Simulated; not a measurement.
# ZrN: energy over volume and magnetic moment, part 2 of 2

Aim: map the energy of ZrN (Fm-3m, No. 225; 2 atoms in the cell) over two coordinates, and find its wells, ridges and stiffness.

DFT LDA, scalar-relativistic, plane waves, PAW. The steps go on from the part before.

## (7) Point (10.19 Å³, 1.000 μB)

Input file input.yaml:

```yaml
crystal:
  lattice:
    - [0.0, 2.1682066632, 2.1682066632]
    - [2.1682066632, 0.0, 2.1682066632]
    - [2.1682066632, 2.1682066632, 0.0]
  atoms:
    - { symbol: Zr, position: [0.0, 0.0, 0.0], spin: 1.0 }
    - { symbol: "N", position: [0.5, 0.5, 0.5] }
basis:
  ecutwfc: 520.0
kpoints:
  mp_grid: { grid: [18, 18, 18] }
hamiltonian:
  xc: lda
  pseudopotentials: { kind: paw, paw: { folder: soft_1 } }
scf:
  occupations: { method: gaussian, width: 0.15 }
  lower_state_search: "off"
output:
  forces: true
  stress: true
  eigenvalues: true
  populations: true
magnetization:
  spin_polarized: true
  initial_magnetization: 1.0
  spin_locking: { lock_magnetization: hard }
```

The run is started by

```sh
$ dft run input.yaml --threads 2 --pin off --max-ram 4096MiB --backend cpu --events-out ev --progress --plain --runs-dir out
```

Standard output, cut to the lines that bear on the results:

```text
Warning: <dir> the record states the generating functional pbe (its physics header spells it `PBE`), which answers neither for hamiltonian.xc's functional nor for the lda family's — results may be inconsistent (PPs are generated against a specific XC)
[...]
Warning: output.stress: scf.convergence.dr2_threshold = 1e-7 eV (the SCF's general default) is looser than the 2e-10 eV advised for a printed stress (1e-10 eV for each atom of the cell: 2). What an SCF threshold leaves in a stress goes as its square root, and in the free energy as the [...]
Warning: RAYON_NUM_THREADS=2 ignored (pool sized by the plan → 2); use --threads N
[...]
Pseudopotentials: kind: paw
Pseudopotential: Zr, paw, valence charge 12, recommended cutoff 420 eV (normal), <dir>
Pseudopotential: N, paw, valence charge 5, recommended cutoff 420 eV (normal), <dir>
Functional definition: SPW92
[...]
Crystal: 2 atoms, lattice volume = 20.386 Å³
Basis set: ecut = 520 eV, 537 PW (Γ)
Bands: 13, of which v1, the nominal top of the filled ones, is band 9 counted from 1 (8 counted from 0)
Symmetry: 48 space group operations
[...]
Magnetization: 1.0000 μB (9.0000 up, 8.0000 down)
Absolute magnetization: 1.0001 μB (∫|ρ↑−ρ↓|, with the PAW one-centre terms)
Spin contamination: 0.0002 ħ² per cell (⟨S²⟩ above its minimum at these occupations)
Per-site moments (μB) at R_I (Å): [(0.293069066037968, 0.8943852485699999), (0.22716997170227432, 0.8943852485699999)]
Free energy (F): -4454.110995 eV
[...]
E sigma→0 (E₀):  -4454.108538 eV
Entropy (-TS):   -0.004914 eV (-2.457 meV/atom)
Fermi energy:    19.877588 (↑ 22.024617, ↓ 17.730558) eV
[...]
--- Forces (eV/Å), atoms counted from 1 ---
  atom   1  Zr    -0.00000000     0.00000000     0.00000000
  atom   2  N      0.00000000    -0.00000000     0.00000000
[...]
--- Stress (GPa, compression-positive) ---
       54.726118       0.000000       0.000000
        0.000000      54.726118       0.000000
        0.000000       0.000000      54.726118
  P = ⅓ Tr σ = 54.7261 GPa (547.261 kbar)
--- Band table (eV; the first three rows and the last of 390) ---
  k-point 0 ↑: bands = ["-28.4125", "-5.8683", "-5.8683", "-5.8683", "3.7047", "17.5610", "17.5610", "17.5610", "19.9009", "19.9009", "19.9009", "22.4809", "22.4809"]
[...]
--- Löwdin populations: 2 sites ---
  site symbol       q [e]    m [muB]
     0     Zr     11.3468     0.7336
     1      N      5.5898     0.2396
  spilling = 0.003726 (of n_electrons = 17.000000)
```

Wall time 10 s (2 threads of Arm Neoverse N1, shared host); peak memory 0.37 GiB.

## (8) Grid point (11.58 Å³, 0.750 μB)

Input file input.yaml:

```yaml
crystal:
  lattice:
    - [0.0, 2.262598448, 2.262598448]
    - [2.262598448, 0.0, 2.262598448]
    - [2.262598448, 2.262598448, 0.0]
  atoms:
    - { symbol: Zr, position: [0.0, 0.0, 0.0], spin: 0.75 }
    - { symbol: "N", position: [0.5, 0.5, 0.5] }
basis:
  ecutwfc: 520.0
kpoints:
  mp_grid: { grid: [18, 18, 18] }
hamiltonian:
  xc: lda
  pseudopotentials: { kind: paw, paw: { folder: soft_1 } }
scf:
  occupations: { method: gaussian, width: 0.15 }
  lower_state_search: "off"
output:
  forces: true
  stress: true
  eigenvalues: true
  populations: true
magnetization:
  spin_polarized: true
  initial_magnetization: 0.75
  spin_locking: { lock_magnetization: hard }
```

The run is started by

```sh
$ dft run input.yaml --threads 2 --pin off --max-ram 4096MiB --backend cpu --events-out ev --progress --plain --runs-dir out
```

Standard output, cut to the lines that bear on the results:

```text
[...]
SCF converged after 8 iterations
Stability checked in part: among states of this total moment the steps that led to this state did not find it unstable. No probe was made; neither looks for a lower state of another moment (fixed_total_moment; see scf.lower_state_search)
Magnetization: 0.7500 μB (8.8750 up, 8.1250 down)
Absolute magnetization: 0.7501 μB (∫|ρ↑−ρ↓|, with the PAW one-centre terms)
Spin contamination: 0.0002 ħ² per cell (⟨S²⟩ above its minimum at these occupations)
Per-site moments (μB) at R_I (Å): [(0.2551718584921333, 0.9333218598), (0.13617341971810087, 0.9333218598)]
Free energy (F): -4454.969590 eV
[...]
E sigma→0 (E₀):  -4454.966346 eV
Entropy (-TS):   -0.006489 eV (-3.244 meV/atom)
Fermi energy:    17.787678 (↑ 18.936691, ↓ 16.638666) eV
[...]
--- Forces (eV/Å), atoms counted from 1 ---
  atom   1  Zr    -0.00000000     0.00000000    -0.00000000
  atom   2  N      0.00000000     0.00000000    -0.00000000
[...]
--- Stress (GPa, compression-positive) ---
        3.639550      -0.000000       0.000000
       -0.000000       3.639550       0.000000
       -0.000000      -0.000000       3.639550
  P = ⅓ Tr σ = 3.6395 GPa (36.395 kbar)
--- Band table (eV; the first three rows and the last of 390) ---
  k-point 0 ↑: bands = ["-31.3023", "-8.9559", "-8.9559", "-8.9559", "1.7141", "15.2619", "15.2619", "15.2619", "17.4359", "17.4359", "17.4359", "19.6088", "19.6088"]
[...]
--- Löwdin populations: 2 sites ---
  site symbol       q [e]    m [muB]
     0     Zr     11.2607     0.5947
     1      N      5.6752     0.1380
  spilling = 0.003768 (of n_electrons = 17.000000)
```

It took 11 s on 2 threads of Arm Neoverse N1, shared host; peak memory 0.39 GiB.

## (9) The run at (11.58 Å³, 0.000 μB)

input.yaml, as its differences from that of step 8:

```diff
@@ -6,3 +6,3 @@
   atoms:
-    - { symbol: Zr, position: [0.0, 0.0, 0.0], spin: 0.75 }
+    - { symbol: Zr, position: [0.0, 0.0, 0.0] }
     - { symbol: "N", position: [0.5, 0.5, 0.5] }
@@ -22,6 +22 @@
   eigenvalues: true
-  populations: true
-magnetization:
-  spin_polarized: true
-  initial_magnetization: 0.75
-  spin_locking: { lock_magnetization: hard }
```

The run is started by

```sh
$ dft run input.yaml --threads 2 --pin off --max-ram 4096MiB --backend cpu --events-out ev --progress --plain --runs-dir out
```

Standard output, cut to the lines that bear on the results:

```text
[...]
SCF converged after 6 iterations
Free energy (F): -4455.365689 eV
[...]
E sigma→0 (E₀):  -4455.361903 eV
Entropy (-TS):   -0.007572 eV (-3.786 meV/atom)
Fermi energy:    18.054834 eV
[...]
--- Forces (eV/Å), atoms counted from 1 ---
  atom   1  Zr    -0.00000000     0.00000000     0.00000000
  atom   2  N      0.00000000    -0.00000000    -0.00000000
[...]
--- Stress (GPa, compression-positive) ---
        0.015081      -0.000000      -0.000000
        0.000000       0.015081       0.000000
       -0.000000       0.000000       0.015081
  P = ⅓ Tr σ = 0.0151 GPa (0.151 kbar)
--- Band table (eV; the first three rows and the last of 195) ---
  k-point 0: bands = ["-31.2359", "-8.8682", "-8.8682", "-8.8682", "1.8414", "15.3825", "15.3825", "15.3825", "17.6198", "17.6198", "17.6198", "19.7159", "19.7159"]
[...]
```

Run time: 3.6 s. Hardware: 2 threads of Arm Neoverse N1, shared host; peak memory 0.34 GiB.

## (10) Point (12.51 Å³, 0.375 μB)

Input file input.yaml:

```yaml
crystal:
  lattice:
    - [0.0, 2.3214131304, 2.3214131304]
    - [2.3214131304, 0.0, 2.3214131304]
    - [2.3214131304, 2.3214131304, 0.0]
  atoms:
    - { symbol: Zr, position: [0.0, 0.0, 0.0], spin: 0.375 }
    - { symbol: "N", position: [0.5, 0.5, 0.5] }
basis:
  ecutwfc: 520.0
kpoints:
  mp_grid: { grid: [18, 18, 18] }
hamiltonian:
  xc: lda
  pseudopotentials: { kind: paw, paw: { folder: soft_1 } }
scf:
  occupations: { method: gaussian, width: 0.15 }
  lower_state_search: "off"
output:
  forces: true
  stress: true
  eigenvalues: true
  populations: true
magnetization:
  spin_polarized: true
  initial_magnetization: 0.375
  spin_locking: { lock_magnetization: hard }
```

The run is started by

```sh
$ dft run input.yaml --threads 2 --pin off --max-ram 4096MiB --backend cpu --events-out ev --progress --plain --runs-dir out
```

Standard output, cut to the lines that bear on the results:

```text
Warning: <dir> the record states the generating functional pbe (its physics header spells it `PBE`), which answers neither for hamiltonian.xc's functional nor for the lda family's — results may be inconsistent (PPs are generated against a specific XC)
[...]
Warning: output.stress: scf.convergence.dr2_threshold = 1e-7 eV (the SCF's general default) is looser than the 2e-10 eV advised for a printed stress (1e-10 eV for each atom of the cell: 2). What an SCF threshold leaves in a stress goes as its square root, and in the free energy as the [...]
Warning: RAYON_NUM_THREADS=2 ignored (pool sized by the plan → 2); use --threads N
[...]
[... 4 set-up lines as earlier in the session ...]
[...]
Crystal: 2 atoms, lattice volume = 25.020 Å³
Basis set: ecut = 520 eV, 645 PW (Γ)
Bands: 13, of which v1, the nominal top of the filled ones, is band 9 counted from 1 (8 counted from 0)
[... 1 set-up line as earlier in the session ...]
[...]
Magnetization: 0.3750 μB (8.6875 up, 8.3125 down)
Absolute magnetization: 0.3750 μB (∫|ρ↑−ρ↓|, with the PAW one-centre terms)
Spin contamination: 0.0001 ħ² per cell (⟨S²⟩ above its minimum at these occupations)
Per-site moments (μB) at R_I (Å): [(0.13919824576404868, 0.95758291629), (0.06009575589928075, 0.95758291629)]
Free energy (F): -4455.168484 eV
[...]
E sigma→0 (E₀):  -4455.164618 eV
Entropy (-TS):   -0.007731 eV (-3.866 meV/atom)
Fermi energy:    16.589202 (↑ 17.049892, ↓ 16.128511) eV
[...]
--- Forces (eV/Å), atoms counted from 1 ---
  atom   1  Zr    -0.00000000     0.00000000     0.00000000
  atom   2  N      0.00000000    -0.00000000     0.00000000
[...]
--- Stress (GPa, compression-positive) ---
      -17.667216       0.000000      -0.000000
       -0.000000     -17.667216      -0.000000
       -0.000000      -0.000000     -17.667216
  P = ⅓ Tr σ = -17.6672 GPa (-176.672 kbar)
--- Band table (eV; the first three rows and the last of 390) ---
  k-point 0 ↑: bands = ["-32.9289", "-10.6492", "-10.6492", "-10.6492", "0.6822", "14.0014", "14.0014", "14.0014", "16.1146", "16.1146", "16.1146", "18.0393", "18.0393"]
[...]
--- Löwdin populations: 2 sites ---
  site symbol       q [e]    m [muB]
     0     Zr     11.2196     0.3079
     1      N      5.7149     0.0595
  spilling = 0.003850 (of n_electrons = 17.000000)
```

Run time: 12 s. Hardware: 2 threads of Arm Neoverse N1, shared host; peak memory 0.4 GiB.

## (11) The map

63 points were computed. Energies in meV/atom, from the lowest computed point:

| total spin moment of the cell, held fixed (μB) ↓, volume per atom (Å³) → | 10.19 | 10.66 | 11.12 | 11.58 | 12.05 | 12.51 | 12.97 |
| --- | --- | --- | --- | --- | --- | --- | --- |
| 1.000 | 627 | 498 | 420 | 383 | 380 | 404 | 451 |
| 0.875 | 509 | 385 | 311 | 279 | 280 | 308 | 359 |
| 0.750 | 416 | 296 | 226 | 198 | 203 | 235 | 289 |
| 0.625 | 342 | 225 | 159 | 134 | 142 | 177 | 234 |
| 0.500 | 284 | 170 | 107 | 84 | 95 | 133 | 192 |
| 0.375 | 239 | 128 | 67 | 46 | 59 | 99 | 160 |
| 0.250 | 207 | 98 | 38 | 20 | 34 | 75 | 137 |
| 0.125 | 190 | 81 | 23 | 5 | 20 | 61 | 124 |
| 0.000 | 184 | 76 | 18 | 0 | 15 | 57 | 120 |

On the same grid, absolute magnetic moment (μB per cell):

```tsv
total spin moment of the cell, held fixed (μB) ↓, volume per atom (Å³) →	10.19	10.66	11.12	11.58	12.05	12.51	12.97
1.000	1.00	1.00	1.00	1.00	1.00	1.00	1.00
0.875	0.88	0.88	0.88	0.88	0.88	0.88	0.88
0.750	0.75	0.75	0.75	0.75	0.75	0.75	0.75
0.625	0.62	0.62	0.62	0.62	0.62	0.62	0.62
0.500	0.50	0.50	0.50	0.50	0.50	0.50	0.50
0.375	0.38	0.38	0.38	0.38	0.38	0.38	0.38
0.250	0.25	0.25	0.25	0.25	0.25	0.25	0.25
0.125	0.12	0.12	0.12	0.12	0.12	0.12	0.12
0.000	0.00	0.00	0.00	0.00	0.00	0.00	0.00
```

The pressure (GPa) at each point:

```csv
"total spin moment of the cell, held fixed (μB) ↓, volume per atom (Å³) →",10.19,10.66,11.12,11.58,12.05,12.51,12.97
1.000,55,35,19,7,−4,−12,−19
0.875,53,34,18,5,−5,−14,−21
0.750,52,32,16,4,−7,−15,−22
0.625,50,31,15,2,−8,−16,−23
0.500,49,30,14,2,−9,−17,−24
0.375,49,29,14,1,−9,−18,−24
0.250,48,29,13,0,−10,−18,−25
0.125,48,28,13,0,−10,−18,−25
0.000,48,28,13,0,−10,−18,−25
```

## (12) What came out

This closing draws on all 2 parts.

| quantity | value |
| --- | --- |
| lowest point | (11.58 Å³, 0.000 μB) |
| highest computed point | (10.19 Å³, 1.000 μB), 627 meV/atom above the lowest |
| absolute magnetic moment (μB per cell) | 0.00 at (10.19 Å³, 0.000 μB) to 1.00 at (10.19 Å³, 1.000 μB); 0.00 at the lowest point |
| pressure (GPa) | −25 at (12.97 Å³, 0.000 μB) to 55 at (10.19 Å³, 1.000 μB); 0 at the lowest point |
| time for all points | 12 min on 2 threads, shared host |

What this shows: The lowest computed point is at (11.58 Å³, 0.000 μB). The highest computed point, (10.19 Å³, 1.000 μB), lies 627 meV/atom above the lowest. At every volume the energy is lowest without a moment, so no ferromagnetic state is favoured in this range. 
